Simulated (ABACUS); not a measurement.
# In2Pt (Damiaoite) (Fm-3m) in ABACUS: equation of state

How stiff is In2Pt (Damiaoite) in PBEsol, and what volume does it want? The cell is scaled to several volumes.

All numbers are computed with ABACUS 3.10.1; they aren't measurements. Logs are shortened: lines on timing, memory, paths and dates and some standing lists are left out, and cuts for length are marked.

### Step 1. The structure

Symmetry: Fm-3m, No. 225, cubic system. The conventional cell has a = 6.364 Å, b = 6.364 Å, c = 6.364 Å, α = 90.00°, β = 90.00°, γ = 90.00°. Pt (site symmetry m-3m) is surrounded by 8 In at 2.76 Å. In (site symmetry -43m) is surrounded by 4 Pt at 2.76 Å.

### Step 2. Equation of state, PBEsol, 20.19 Å³/atom (volume scaled by 0.94)

Input file INPUT:

```
INPUT_PARAMETERS
suffix              In2Pt
calculation         scf
basis_type          pw
pseudo_dir          ./
symmetry            1
dft_functional      pbesol
ecutwfc             84
pseudo_rcut         7
nspin               1
nbands              27
ks_solver           dav
smearing_method     fd
smearing_sigma      0.00367493
scf_thr             1e-08
scf_nmax            100
mixing_type         broyden
mixing_beta         0.7
cal_force           1
cal_stress          1
kpar                4
```

Input file STRU:

```
ATOMIC_SPECIES
Pt 195.0840 Pt.upf
In 114.8180 In.upf

LATTICE_CONSTANT
1.8897261246

LATTICE_VECTORS
0.0000000000 3.1170429979 3.1170429979
3.1170429979 0.0000000000 3.1170429979
3.1170429979 3.1170429979 0.0000000000

ATOMIC_POSITIONS
Direct

Pt
0.0
1
0.0000000000 0.0000000000 0.0000000000 1 1 1

In
0.0
2
0.7500000000 0.7500000000 0.7500000000 1 1 1
0.2500000000 0.2500000000 0.2500000000 1 1 1
```

Input file KPT:

```
K_POINTS
0
Gamma
7 7 7 0 0 0
```

Potentials or basis: PseudoDojo NC SR 0.4.1 PBEsol standard, plane waves.

Command:

```console
OMP_NUM_THREADS=1 mpirun -np 4 abacus > log
```

running log:

```text
ABACUS v3.10.1

               Atomic-orbital Based Ab-initio Computation at UStc

 ------------------------------------------------------------------------------------

 READING GENERAL INFORMATION
                           global_out_dir = OUT.In2Pt/
                           global_in_card = INPUT
                               pseudo_dir = ./
                              orbital_dir =
                                    DSIZE = 4
                                    GSIZE = 1

 READING UNITCELL INFORMATION
                                    ntype = 2
                  lattice constant (Bohr) = 1.88973
              lattice constant (Angstrom) = 1

 READING ATOM TYPE 1
                               atom label = Pt
                      L=0, number of zeta = 1
                      L=1, number of zeta = 1
                      L=2, number of zeta = 1
             number of atom for this type = 1

 READING ATOM TYPE 2
                               atom label = In
                      L=0, number of zeta = 1
                      L=1, number of zeta = 1
                      L=2, number of zeta = 1
             number of atom for this type = 2

                        TOTAL ATOM NUMBER = 3
DIRECT COORDINATES
    atom                   x                   y                   z     mag                  vx                  vy                  vz
taud_Pt1            0.0000000000        0.0000000000        0.0000000000  0.0000        0.0000000000        0.0000000000        0.0000000000
taud_In1            0.7500000000        0.7500000000        0.7500000000  0.0000        0.0000000000        0.0000000000        0.0000000000
taud_In2            0.2500000000        0.2500000000        0.2500000000  0.0000        0.0000000000        0.0000000000        0.0000000000

                          Volume (Bohr^3) = 408.747
                             Volume (A^3) = 60.57

 Lattice vectors: (Cartesian coordinate: in unit of a_0)
                   +0            +3.11704            +3.11704
             +3.11704                  +0            +3.11704
             +3.11704            +3.11704                  +0
 Reciprocal vectors: (Cartesian coordinate: in unit of 2 pi/a_0)
            -0.160408           +0.160408           +0.160408
            +0.160408           -0.160408           +0.160408
            +0.160408           +0.160408           -0.160408
 The esolver type has been set to : ksdft_pw

                PAO radial cut off (Bohr) = 7

 Read in pseudopotential file is Pt.upf
                     pseudopotential type = NC
          exchange-correlation functional = PBESOL
                 nonlocal core correction = 1
                        valence electrons = 18
                                     lmax = 3
                           number of zeta = 4
                     number of projectors = 8
                           L of projector = 0
                           L of projector = 0
                           L of projector = 1
                           L of projector = 1
                           L of projector = 2
                           L of projector = 2
                           L of projector = 3
                           L of projector = 3
                PAO radial cut off (Bohr) = 7

 Read in pseudopotential file is In.upf
                     pseudopotential type = NC
          exchange-correlation functional = PBESOL
                 nonlocal core correction = 1
                        valence electrons = 13
                                     lmax = 2
                           number of zeta = 3
                     number of projectors = 6
                           L of projector = 0
                           L of projector = 0
                           L of projector = 1
                           L of projector = 1
                           L of projector = 2
                           L of projector = 2
     initial pseudo atomic orbital number = 28

 SETUP THE ELECTRONS NUMBER
            electron number of element Pt = 18
      total electron number of element Pt = 18
            electron number of element In = 13
      total electron number of element In = 26
            AUTOSET number of electrons:  = 44
                           occupied bands = 22
                                   NBANDS = 27
                                   NLOCAL = 27

%%%%%%%%%%%%%%%%%%%%%%%%%%%%%%%%%%%%%%%%%%%%%%%%%%%%%%%%%%%%%%%%%%%%%%%%%%%%%%%%%%%%%%%%%%%%%%%%%%%%%%%%%%
 Warning: the number of valence electrons in pseudopotential > 10 for Pt: [Xe] 4f14 5d9 6s1
 Warning: the number of valence electrons in pseudopotential > 3 for In: [Kr] 4d10 5s2 5p1
 Pseudopotentials with additional electrons can yield (more) accurate outcomes, but may be less efficient.
 If you're confident that your chosen pseudopotential is appropriate, you can safely ignore this warning.
%%%%%%%%%%%%%%%%%%%%%%%%%%%%%%%%%%%%%%%%%%%%%%%%%%%%%%%%%%%%%%%%%%%%%%%%%%%%%%%%%%%%%%%%%%%%%%%%%%%%%%%%%%

 SETUP THE PLANE WAVE BASIS
 energy cutoff for charge/potential (unit:Ry) = 336
            fft grid for charge/potential = [ 50, 50, 50 ]
                        fft grid division = [ 1, 1, 1 ]
        big fft grid for charge/potential = [ 50, 50, 50 ]
                                     nbxx = 125000
                                     nrxx = 125000

 SETUP PLANE WAVES FOR CHARGE/POTENTIAL
                    number of plane waves = 42615
                         number of sticks = 1615

 PARALLEL PW FOR CHARGE/POTENTIAL
     PROC   COLUMNS(POT)             PW
        1           1615          42615
 --------------- sum -------------------
        1           1615          42615
                            number of |g| = 396
                                  max |g| = 30.3367
                                  min |g| = 0

----------- Double Check Mixing Parameters Begin ------------
mixing_type: broyden
mixing_beta: 0.7
mixing_gg0: 1
mixing_gg0_min: 0.1
mixing_ndim: 8
----------- Double Check Mixing Parameters End ------------

 LATTICE VECTORS: (CARTESIAN COORDINATE: IN UNIT OF A0)
                   +0            +3.11704            +3.11704
             +3.11704                  +0            +3.11704
             +3.11704            +3.11704                  +0
                       right hand lattice = 1
                                   NORM_A = 4.40816
                                   NORM_B = 4.40816
                                   NORM_C = 4.40816
                           ALPHA (DEGREE) = 60
                           BETA  (DEGREE) = 60
                           GAMMA (DEGREE) = 60

 The lattice vectors have been changed (STRU_SIMPLE.cif)

(for optimal symmetric configuration:)
                             BRAVAIS TYPE = 3
                     BRAVAIS LATTICE NAME = 03. Cubic F (face-centered)
                                    ibrav = 3
                                    IBRAV = 3
                                  BRAVAIS = FACE CENTERED CUBIC
                       LATTICE CONSTANT A = 6.23409
Original cell was already a primitive cell.
                        ROTATION MATRICES = 48
              PURE POINT GROUP OPERATIONS = 48
                   SPACE GROUP OPERATIONS = 48
                              POINT GROUP = O_h
               POINT GROUP IN SPACE GROUP = O_h

 SETUP K-POINTS
                                    nspin = 1
                   Input type of k points = Monkhorst-Pack(Gamma)
                                   nkstot = 343
                       right hand lattice = 1
(for reciprocal lattice: )
                             BRAVAIS TYPE = 2
                     BRAVAIS LATTICE NAME = 02. Cubic I (body-centered)
                                    ibrav = 2
                       right hand lattice = 1
(for k-lattice: )
                             BRAVAIS TYPE = 2
                     BRAVAIS LATTICE NAME = 02. Cubic I (body-centered)
                                    ibrav = 2
                       right hand lattice = 1
                        ROTATION MATRICES = 48
                               nkstot_ibz = 20
K-POINTS REDUCTION ACCORDING TO SYMMETRY
     IBZ    DIRECT_X    DIRECT_Y    DIRECT_Z  WEIGHT  ibz2bz
       1  0.00000000  0.00000000  0.00000000  0.0029       0
       2  0.14285714  0.14285714  0.14285714  0.0233       1
       3  0.28571429  0.28571429  0.28571429  0.0233       2
       4  0.42857143  0.42857143  0.42857143  0.0233       3
       5  0.14285714  0.14285714  0.00000000  0.0175       8
       6  0.28571429  0.14285714  0.28571429  0.0700       9
[... 12 lines left out ...]
      19 -0.42857143  0.42857143  0.14285714  0.0700      74
      20 -0.28571429  0.42857143  0.28571429  0.0700      75

                               nkstot now = 20
[... K-POINTS DIRECT COORDINATES: 20 rows ...]

           k-point number in this process = 5
       minimum distributed K point number = 5
[... stars of the k points ...]

[... K-POINTS CARTESIAN COORDINATES: 5 rows ...]

[... K-POINTS DIRECT COORDINATES: 5 rows ...]

 SETUP PLANE WAVES FOR WAVE FUNCTIONS
     energy cutoff for wavefunc (unit:Ry) = 84
              fft grid for wave functions = [ 50, 50, 50 ]
                    number of plane waves = 5985
                         number of sticks = 433

 PARALLEL PW FOR WAVE FUNCTIONS
     PROC   COLUMNS(POT)             PW
        1            433           5985
 --------------- sum -------------------
        1            433           5985

 SETUP NONLOCAL PSEUDOPOTENTIALS IN PLANE WAVE BASIS
 Pt non-local projectors:
 projector 1 L=0
 projector 2 L=0
 projector 3 L=1
 projector 4 L=1
 projector 5 L=2
 projector 6 L=2
 projector 7 L=3
 projector 8 L=3
 In non-local projectors:
 projector 1 L=0
 projector 2 L=0
 projector 3 L=1
 projector 4 L=1
 projector 5 L=2
 projector 6 L=2
      TOTAL NUMBER OF NONLOCAL PROJECTORS = 68

 Init Non-Local PseudoPotential table :
 Init Non-Local-Pseudopotential done.

                                     npwx = 5309

 Make real space PAO into reciprocal space.
       max mesh points in Pseudopotential = 701
     dq(describe PAO in reciprocal space) = 0.01
                                    max q = 1104

 number of pseudo atomic orbitals for Pt is 4
WARNING: norm of atomic wavefunction # 3 of atomic type Pt is 0.999889, renormalized
WARNING: norm of atomic wavefunction # 4 of atomic type Pt is 0.997658, renormalized

 number of pseudo atomic orbitals for In is 3
WARNING: norm of atomic wavefunction # 2 of atomic type In is 0.999327, renormalized
WARNING: norm of atomic wavefunction # 3 of atomic type In is 0.979853, renormalized

 -------------------------------------------
 SELF-CONSISTENT
 -------------------------------------------
                                 init_chg = atomic

 PW ALGORITHM --------------- ION=   1  ELEC=   1--------------------------------

 Notice: Threshold on eigenvalues was too large.
 hsover_error=0.44 > DRHO=0.0941855
 Origin diag ethr = 0.01
 New diag ethr = 0.000214058

 Density error is 0.0976304998318
                          Error Threshold = 0.000214057842599
----------------------------------------------------------
     Energy           Rydberg                 eV
----------------------------------------------------------
 E_KohnSham     -526.3759816190      -7161.7126403610
 E_Harris       -530.5842764102      -7218.9694283855
 E_Fermi        1.1070710464         15.0624743214
----------------------------------------------------------
[... 75 lines left out ...]
 Density error is 7.26511281541e-10
                          Error Threshold = 5.66768319072e-11
----------------------------------------------------------
     Energy           Rydberg                 eV
----------------------------------------------------------
 E_KohnSham     -526.3993096828      -7162.0300349525
 E_KS(sigma->0) -526.3987353079      -7162.0222201809
 E_Harris       -526.3994799307      -7162.0323512944
 E_band         -15.5518330445       -211.5935437493
 E_one_elec     -158.7956200340      -2160.5252499057
 E_Hartree      111.9290028994       1522.8722108900
 E_xc           -126.9111454267      -1726.7147175096
 E_Ewald        -352.6203983716      -4797.6466488841
 E_entropy(-TS) -0.0011487498        -0.0156295431
 E_descf        0.0000000000         0.0000000000
 E_exx          0.0000000000         0.0000000000
 E_Fermi        1.0949066313         14.8969689640
----------------------------------------------------------

 charge density convergence is achieved
 final etot is -7162.030035 eV
 EFERMI = 14.896968964 eV

 STATE ENERGY(eV) AND OCCUPATIONS    NSPIN == 1
 1/5 kpoint (Cartesian) = 0.0000 0.0000 0.0000 (5209 pws)
       1       -83.7342     0.00583090
       2       -37.8836     0.00583090
       3       -37.8836     0.00583090
       4       -37.8836     0.00583090
       5      0.0256944     0.00583090
       6      0.0256944     0.00583090
[... 135 lines left out ...]
      26        20.5534    2.58529e-51
      27        21.4378    5.38259e-59

------------------------------------------------------------------------------------------
 TOTAL-FORCE (eV/Angstrom)
------------------------------------------------------------------------------------------
                       Pt1         0.0000000000         0.0000000000         0.0000000000
                       In1         0.0000000000         0.0000000000         0.0000000000
                       In2         0.0000000000         0.0000000000         0.0000000000
------------------------------------------------------------------------------------------

----------------------------------------------------------------
 TOTAL-STRESS (KBAR)
----------------------------------------------------------------
        88.8158036673         0.0000000000        -0.0000000000
         0.0000000000        88.8158036673        -0.0000000000
         0.0000000000        -0.0000000000        88.8158036673
----------------------------------------------------------------
 TOTAL-PRESSURE: 88.815804 KBAR

 --------------------------------------------
 !FINAL_ETOT_IS -7162.0300349524559351 eV
 --------------------------------------------
```

It took 11 s on 4 MPI ranks of Intel Xeon 6975P-C (Granite Rapids), shared host; peak memory 0.56 GiB.

What came out:

| Item | Value |
| --- | --- |
| Free energy | -7162.0300 eV |
| Pressure | 8.9 GPa |
| Band gap on the k mesh | none (metal or under the smearing width) |

### Step 3. Equation of state, PBEsol, 20.62 Å³/atom (volume scaled by 0.96)

INPUT is that of step 2.

Edit STRU of step 2 so:

```diff
@@ -8,5 +8,5 @@
 LATTICE_VECTORS
-0.0000000000 3.1170429979 3.1170429979
-3.1170429979 0.0000000000 3.1170429979
-3.1170429979 3.1170429979 0.0000000000
+0.0000000000 3.1389947282 3.1389947282
+3.1389947282 0.0000000000 3.1389947282
+3.1389947282 3.1389947282 0.0000000000
```

KPT is that of step 2.

Potentials or basis: PseudoDojo NC SR 0.4.1 PBEsol standard, plane waves.

Command:

```console
OMP_NUM_THREADS=1 mpirun -np 4 abacus > log
```

Wall time 11 s (4 MPI ranks of Intel Xeon 6975P-C (Granite Rapids), shared host); peak memory 0.56 GiB.

Results (log left out):

```
Free energy            : -7162.0891 eV
Pressure               : 5.8 GPa
Band gap on the k mesh : none (metal or under the smearing width)
```

### Step 4. Equation of state, PBEsol, 21.05 Å³/atom (volume scaled by 0.98)

INPUT is that of step 3.

Edit STRU of step 3 so:

```diff
@@ -8,5 +8,5 @@
 LATTICE_VECTORS
-0.0000000000 3.1389947282 3.1389947282
-3.1389947282 0.0000000000 3.1389947282
-3.1389947282 3.1389947282 0.0000000000
+0.0000000000 3.1606436518 3.1606436518
+3.1606436518 0.0000000000 3.1606436518
+3.1606436518 3.1606436518 0.0000000000
```

KPT is that of step 3.

Command:

```console
OMP_NUM_THREADS=1 mpirun -np 4 abacus > log
```

Wall time 11 s (4 MPI ranks of Intel Xeon 6975P-C (Granite Rapids), shared host); peak memory 0.56 GiB.

Results (log left out):

```
Free energy            : -7162.1249 eV
Pressure               : 3.1 GPa
Band gap on the k mesh : none (metal or under the smearing width)
```

### Step 5. Equation of state, PBEsol, 21.48 Å³/atom

INPUT is that of step 4.

Edit STRU of step 4 so:

```diff
@@ -8,5 +8,5 @@
 LATTICE_VECTORS
-0.0000000000 3.1606436518 3.1606436518
-3.1606436518 0.0000000000 3.1606436518
-3.1606436518 3.1606436518 0.0000000000
+0.0000000000 3.1820000000 3.1820000000
+3.1820000000 0.0000000000 3.1820000000
+3.1820000000 3.1820000000 0.0000000000
```

KPT is that of step 4.

Command:

```console
OMP_NUM_THREADS=1 mpirun -np 4 abacus > log
```

It took 11 s on 4 MPI ranks of Intel Xeon 6975P-C (Granite Rapids), shared host; peak memory 0.56 GiB.

It converged, with:

```yaml
Free_energy: -7162.1402 eV
Pressure: 0.7 GPa
Band_gap_on_the_k_mesh: none (metal or under the smearing width)
```

(Part 1 of 2 ends here.)
